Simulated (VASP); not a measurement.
# Cr (P6_3/mmc) in VASP: a series of runs, part 2 of 2

VASP 6.6.1. The steps go on from the part before.

### Step 5. Single point, PBEsol, collinear spin, ferromagnetic start

File INCAR:

```
SYSTEM = Cr
ADDGRID = .FALSE.
ALGO = Normal
EDIFF = 1E-6
ENCUT = 400
GGA = PS
ISIF = 2
ISMEAR = 1
ISPIN = 2
LASPH = .TRUE.
LCHARG = .FALSE.
LMAXMIX = 4
LORBIT = 11
LREAL = .FALSE.
LWAVE = .FALSE.
MAGMOM = 3 3
NELM = 100
PREC = Accurate
SIGMA = 0.1
```

File KPOINTS:

```
k-points
0
G
  10 10 6
  0 0 0
```

File POSCAR:

```
Cr
1.0
    2.7140000000      0.0000000000      0.0000000000
   -1.3570000000      2.3503929459      0.0000000000
    0.0000000000      0.0000000000      4.4100000000
Cr
2
Direct
    0.6666666667      0.3333333333      0.7500000000
    0.3333333333      0.6666666667      0.2500000000
```

Potentials or basis: VASP PAW PBE potentials, release 64 (Cr_pv).

The run is started by

```bash
> cat potpaw_PBE.64/Cr_pv/POTCAR > POTCAR
> mpirun -np 1 vasp_std > vasp.out
```

OUTCAR:

```text
SYSTEM = Cr
   EDIFF = 1E-6
   ENCUT = 400
   GGA = PS
   ISIF = 2
   ISMEAR = 1
   ISPIN = 2
   LASPH = .TRUE.
   LORBIT = 11
   LREAL = .FALSE.
   NELM = 100
   PREC = Accurate

 Found     56 irreducible k-points:

 Following reciprocal coordinates:
            Coordinates               Weight
  0.000000  0.000000  0.000000      1.000000
  0.100000  0.000000  0.000000      6.000000
  0.200000  0.000000  0.000000      6.000000
  0.300000 -0.000000  0.000000      6.000000
  0.400000  0.000000  0.000000      6.000000
  0.500000  0.000000  0.000000      3.000000
   k-points           NKPTS =     56   k-points in BZ     NKDIM =     56   number of bands    NBANDS=     19
   number of dos      NEDOS =    301   number of ions     NIONS =      2
   total plane-waves  NPLWV =   9720
   dimension x,y,z NGX =    18 NGY =   18 NGZ =   30
   dimension x,y,z NGXF=    36 NGYF=   36 NGZF=   60
   ions per type =               2
   NGX,Y,Z   is equivalent  to a cutoff of  11.03, 11.03, 11.31 a.u.
   NGXF,Y,Z  is equivalent  to a cutoff of  22.05, 22.05, 22.62 a.u.
 SYSTEM =  Cr
   PREC   = accura    normal or accurate (medium, high low for compatibility)
   ISTART =      0    job   : 0-new  1-cont  2-samecut
   ICHARG =      2    charge: 1-file 2-atom 10-const
   ISPIN  =      2    spin polarized calculation?
   LNONCOLLINEAR =      F non collinear calculations
   LSORBIT =      F    spin-orbit coupling
   LASPH  =      T    aspherical Exc in radial PAW
   ENCUT  =  400.0 eV  29.40 Ry    5.42 a.u.   4.43  4.43  7.19*2*pi/ulx,y,z
   NELM   =    100;   NELMIN=  2; NELMDL= -5     # of ELM steps
   EDIFF  = 0.1E-05   stopping-criterion for ELM
   LREAL  =      F    real-space projection
   EDIFFG = 0.1E-04   stopping-criterion for IOM
   NSW    =      0    number of steps for IOM
   IBRION =     -1    ionic relax: 0-MD 1-quasi-New 2-CG
   NFREE  =      0    steps in history (QN), initial steepest desc. (CG)
   ISIF   =      2    stress and relaxation
   ISYM   =      2    0-nonsym 1-usesym 2-fastsym
   POTIM  = 0.5000    time-step for ionic-motion
   TEBEG  =    0.0;   TEEND  =   0.0 temperature during run
   PSTRESS=    0.0 pullay stress
   NELECT =      24.0000    total number of electrons
   NUPDOWN=      -1.0000    fix difference up-down
   EMIN   =  10.00;   EMAX   =-10.00  energy-range for DOS
   EFERMI =   0.00;   METHOD = LEGACY
   ISMEAR =     1;   SIGMA  =   0.10  broadening in eV -4-tet -1-fermi 0-gaus
   EFERMI_NEDOS =   21; number of points for ismear=-14 and -15
   IALGO  =     38    algorithm
   IMIX   =      4    mixing-type and parameters
     AMIX     =   0.40;   BMIX     =  1.00
     AMIX_MAG =   1.60;   BMIX_MAG =  1.00
  volume/ion in A,a.u.               =      14.07        94.92
  Fermi-wavevector in a.u.,A,eV,Ry     =   1.552681  2.934142 32.801180  2.410819
  Thomas-Fermi vector in A             =   2.657021
   LORBIT       =     11    0 simple, 1 ext, 2 COOP (PROOUT), +10 PAW based schemes
   GGA     = PS    functional components
   LHFCALC =     F    Hartree Fock is set to
   AEXX    =    0.0000 exact exchange contribution
   IVDW    =     0    specifies the selected vdW correction
   LEPSILON=     F    determine dielectric tensor
   LRPA    =     F    only Hartree local field effects (RPA)
 spin polarized calculation
 Methfessel and Paxton  Order N= 1 SIGMA  =   0.10
  energy-cutoff  :      400.00
  volume of cell :       28.13
 maximum number of plane-waves:       537
 NGX is ok and might be reduce to    18
   NGX =  9   NGY =  9   NGZ = 15

 number of electron      24.0000004 magnetization       1.6623576

 Free energy of the ion-electron system (eV)
  ---------------------------------------------------
  ext. energy  EPLUGINS =         0.00000000
  ---------------------------------------------------
  free energy    TOTEN  =       -18.90218743 eV

  energy without entropy =      -18.90406351  energy(sigma->0) =      -18.90281279

 E-fermi :   8.1212     XC(G=0): -12.6948

 val. band max:        8.1177786749   @ k =   0.0000   0.0000   0.0000
 cond. band min:       8.1233983455   @ k =   0.0000   0.0000   0.1667
 fundamental gap:      0.0056196705
 Fermi energy:         8.1211932452

 spin component 1

 k-point     1 :       0.0000    0.0000    0.0000
  band No.  band energies     occupation
      1     -35.1569      1.00000
      2     -34.8143      1.00000
      3     -34.8143      1.00000
      4     -34.7471      1.00000
      5     -34.7471      1.00000
      6     -34.6668      1.00000
[... 11 lines left out ...]
     18       9.5417     -0.00000
     19      14.9861      0.00000

 k-point     2 :       0.1000    0.0000    0.0000
  band No.  band energies     occupation
      1     -35.1411      1.00000
      2     -34.8479      1.00000
      3     -34.8251      1.00000
      4     -34.7828      1.00000
      5     -34.7526      1.00000
      6     -34.6728      1.00000
[... 11 lines left out ...]
     18      10.6770      0.00000
     19      14.9871      0.00000

 k-point     3 :       0.2000    0.0000    0.0000
  band No.  band energies     occupation
      1     -35.0974      1.00000
      2     -34.9389      1.00000
      3     -34.8737      1.00000
      4     -34.8528      1.00000
      5     -34.7678      1.00000
      6     -34.6908      1.00000
[... 38 lines left out ...]
      1     -35.1444      1.00000
      2     -35.0692      1.00000
      3     -34.9719      1.00000
      4     -34.9112      1.00000
      5     -34.8035      1.00000
      6     -34.7598      1.00000
[... 11 lines left out ...]
     18      14.3625      0.00000
     19      15.0093      0.00000

 k-point     6 :       0.5000    0.0000    0.0000
  band No.  band energies     occupation
      1     -35.1796      1.00000
      2     -35.1016      1.00000
      3     -34.9394      1.00000
      4     -34.9209      1.00000
      5     -34.8102      1.00000
      6     -34.7820      1.00000
[... 11 lines left out ...]
     18      12.6541      0.00000
     19      15.0090      0.00000

 [... further k-points ...]

 spin component 2

 k-point     1 :       0.0000    0.0000    0.0000
  band No.  band energies     occupation
      1     -34.4472      1.00000
      2     -34.0192      1.00000
      3     -34.0192      1.00000
      4     -33.9509      1.00000
      5     -33.9509      1.00000
      6     -33.9475      1.00000
[... 11 lines left out ...]
     18      10.3198      0.00000
     19      15.9074      0.00000

 k-point     2 :       0.1000    0.0000    0.0000
  band No.  band energies     occupation
      1     -34.4311      1.00000
      2     -34.0536      1.00000
      3     -34.0303      1.00000
      4     -33.9874      1.00000
      5     -33.9565      1.00000
      6     -33.9536      1.00000
[... 11 lines left out ...]
     18      11.2943      0.00000
     19      15.9084      0.00000

 k-point     3 :       0.2000    0.0000    0.0000
  band No.  band energies     occupation
      1     -34.3864      1.00000
      2     -34.1466      1.00000
      3     -34.0803      1.00000
      4     -34.0585      1.00000
      5     -33.9719      1.00000
      6     -33.9719      1.00000
[... 38 lines left out ...]
      1     -34.3570      1.00000
      2     -34.2798      1.00000
      3     -34.2583      1.00000
      4     -34.1180      1.00000
      5     -34.0422      1.00000
      6     -34.0082      1.00000
[... 11 lines left out ...]
     18      14.8447      0.00000
     19      16.0829      0.00000

 k-point     6 :       0.5000    0.0000    0.0000
  band No.  band energies     occupation
      1     -34.3929      1.00000
      2     -34.3129      1.00000
      3     -34.2251      1.00000
      4     -34.1279      1.00000
      5     -34.0648      1.00000
      6     -34.0150      1.00000
[... 11 lines left out ...]
     18      13.1945      0.00000
     19      16.0842      0.00000

 [... further k-points ...]

------------------------ aborting loop because EDIFF is reached ----------------------------------------

  FORCE on cell =-STRESS in cart. coord.  units (eV):
  Direction    XX          YY          ZZ          XY          YZ          ZX
  --------------------------------------------------------------------------------------
  -------------------------------------------------------------------------------------
  Total       -6.1929503     -6.1929503     -5.2606935     -0.0000000      0.0000000      0.0000000
  in kB     -352.7112173   -352.7112173   -299.6157735     -0.0000000      0.0000000      0.0000000
  external PRESSURE =    -335.0127361 kB  Pullay stress =       0.0000000 kB

 VOLUME and BASIS-vectors are now :
 -----------------------------------------------------------------------------
  energy-cutoff  :      400.00
  volume of cell :       28.13
      direct lattice vectors                 reciprocal lattice vectors
     2.714000000  0.000000000  0.000000000     0.368459838  0.212730387  0.000000000
    -1.357000000  2.350392946  0.000000000     0.000000000  0.425460773  0.000000000
     0.000000000  0.000000000  4.410000000     0.000000000  0.000000000  0.226757370

 POSITION                                       TOTAL-FORCE (eV/Angst)
 -----------------------------------------------------------------------------------
      1.35700      0.78346      3.30750        -0.000000     -0.000000      0.000000
     -0.00000      1.56693      1.10250         0.000000      0.000000      0.000000
 -----------------------------------------------------------------------------------
    total drift:                               -0.000000      0.000000     -0.000000

  FREE ENERGIE OF THE ION-ELECTRON SYSTEM (eV)
  ---------------------------------------------------
  free  energy   TOTEN  =       -18.9021874294 eV

  energy  without entropy=      -18.9040635126  energy(sigma->0) =      -18.90281279

 total charge

# of ion       s       p       d       tot
------------------------------------------
    1        0.376   6.283   4.052  10.711
    2        0.376   6.283   4.052  10.711
--------------------------------------------------
tot          0.752  12.566   8.104  21.422

 magnetization (x)

# of ion       s       p       d       tot
------------------------------------------
    1        0.001   0.020   0.752   0.772
    2        0.001   0.020   0.752   0.772
--------------------------------------------------
tot          0.001   0.039   1.504   1.545
```

stdout:

```text
POSCAR found type information on POSCAR Cr
 POSCAR found :  1 types and       2 ions
 scaLAPACK will be used
 -----------------------------------------------------------------------------
|                                                                             |
|                                                                             |
|     You enforced a specific xc type in the INCAR file but a different       |
|     I HOPE YOU KNOW WHAT YOU ARE DOING!                                     |
|                                                                             |
 -----------------------------------------------------------------------------

 LDA part: xc-table for (Slater+PW92), standard interpolation
 POSCAR, INCAR and KPOINTS ok, starting setup
 FFT: planning ... GRIDC
 FFT: planning ... GRID_SOFT
 FFT: planning ... GRID
 WAVECAR not read
 entering main loop
```

Wall time 28 s (1 thread of Intel Xeon Platinum 8488C (Sapphire Rapids), shared host); peak memory 0.15 GiB.

The run converged, but some of its settings lie outside the range that counts as converged, so its numbers aren't taken as properties of the crystal.

What came out:

```yaml
Free_energy: -18.9022 eV
Pressure: -33.5 GPa
Band_gap_on_the_k_mesh: none (metal or under the smearing width)
Net_moment: 1.66 μB per cell
Site_moments: Cr +0.77 μB
Valence_electrons_inside_the_program's_atomic_spheres: Cr 10.71
```

Caveat: the pressure on the cell as given is tens of GPa; the PAW data sets were made with another functional, which shifts forces and pressure a little.

### Step 6. The reference run

An earlier run on the cell as given: functional PBE; potentials or basis VASP PAW PBE potentials, release 64 (Cr_pv); cutoff 520 eV; k mesh 11 × 11 × 6; occupations fermi-dirac, width 0.05 eV; collinear spin, ferromagnetic start; starting moments [3.0, 3.0] μB.

- Pressure: -25.5 GPa
- Band gap on the k mesh: none (metal or under the smearing width)
- Net moment: 1.77 μB per cell
- Site moments: Cr +0.82 μB
- Valence electrons inside the program's atomic spheres: Cr 10.72
